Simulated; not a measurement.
CHCl3 on the (001) surface of MoS2, space group R3m (No. 160) (top face towards +c; held atoms: 1, 2, 3, 4), one molecule per 34.4 Å². Starting structure (heteroatom down, lowest atom Cl over a top S site; the molecule's atoms stand last):

```yaml
crystal:
  lattice:
    - [6.30590, 0.00000, 0.00000]
    - [-3.15295, 5.46107, 0.00000]
    - [0.00000, 0.00000, 23.55243]
  atoms:
    - { symbol: S, position: [0.66667, 0.33333, 0.33967] }
    - { symbol: S, position: [0.66667, 0.83333, 0.33967] }
    - { symbol: S, position: [0.16667, 0.33333, 0.33967] }
    - { symbol: S, position: [0.16667, 0.83333, 0.33967] }
    - { symbol: Mo, position: [0.33333, 0.16667, 0.40624] }
    - { symbol: Mo, position: [0.33333, 0.66667, 0.40624] }
    - { symbol: Mo, position: [0.83333, 0.16667, 0.40624] }
    - { symbol: Mo, position: [0.83333, 0.66667, 0.40624] }
    - { symbol: S, position: [0.66667, 0.33333, 0.47282] }
    - { symbol: S, position: [0.66667, 0.83333, 0.47282] }
    - { symbol: S, position: [0.16667, 0.33333, 0.47282] }
    - { symbol: S, position: [0.16667, 0.83333, 0.47282] }
    - { symbol: Cl, position: [0.11077, 0.05386, 0.68533] }
    - { symbol: C, position: [0.18963, 0.84002, 0.65765] }
    - { symbol: Cl, position: [0.98616, 0.54396, 0.68533] }
    - { symbol: Cl, position: [0.16667, 0.83333, 0.58236] }
    - { symbol: H, position: [0.38011, 0.89549, 0.67009] }
```

Method: DFT PBE+D3(BJ), scalar-relativistic, plane waves, PAW. Cutoff 420 eV; k points 3×3×1 on the computed 17-atom cell (Γ-centred); Gaussian smearing, width 0.05 eV; no spin polarisation. The cell repeats along c with a dipole correction in the vacuum.

E_ads is per molecule, from the clean relaxed slab and the free relaxed molecule; negative means bound; no zero-point or thermal terms, forces under 0.04 eV/Å, and the free molecule is spin-polarised where open-shell. Heights count from the highest slab atom.

Problem. What does it relax to?

Solution. E_ads = -0.30 eV; the molecule stays whole. Final structure after 8 steps:

```
CELL_PARAMETERS angstrom
6.30590 0.00000 0.00000
-3.15295 5.46107 0.00000
0.00000 0.00000 23.55243
ATOMIC_POSITIONS crystal
S 0.66667 0.33333 0.33967
S 0.66667 0.83333 0.33967
S 0.16667 0.33333 0.33967
S 0.16667 0.83333 0.33967
Mo 0.33353 0.16701 0.40623
Mo 0.33353 0.66643 0.40621
Mo 0.83333 0.16666 0.40631
Mo 0.83295 0.66644 0.40622
S 0.66665 0.33334 0.47294
S 0.66662 0.83324 0.47293
S 0.16672 0.33336 0.47294
S 0.16669 0.83319 0.47232
Cl 0.15269 0.09904 0.70462
C 0.18306 0.84528 0.68309
Cl 0.95161 0.56869 0.71442
Cl 0.17868 0.82167 0.60794
H 0.35990 0.87590 0.69812
```

Each end is the local minimum that its start leads to.

Wall times, where recorded: PBE+D3(BJ) single point (3 runs, 5 to 17 atoms), 6.7 to 32 s each on 4 threads; PBE+D3(BJ) cell relaxation (3 atoms), 31 s on one thread; PBE+D3(BJ) relaxation (4 runs, 12 to 17 atoms), 11 s to 13 min each on 4 threads. They ran on various AMD EPYC, Arm Neoverse and Intel Xeon processors. Launch command of the longest: `dft run input.yaml --threads 4 --pin off --max-ram 10240MiB --backend cpu --events-out ev --progress --plain --runs-dir out`. Each time covers all that its run computed. The hosts were shared with other jobs. The program was a development build.
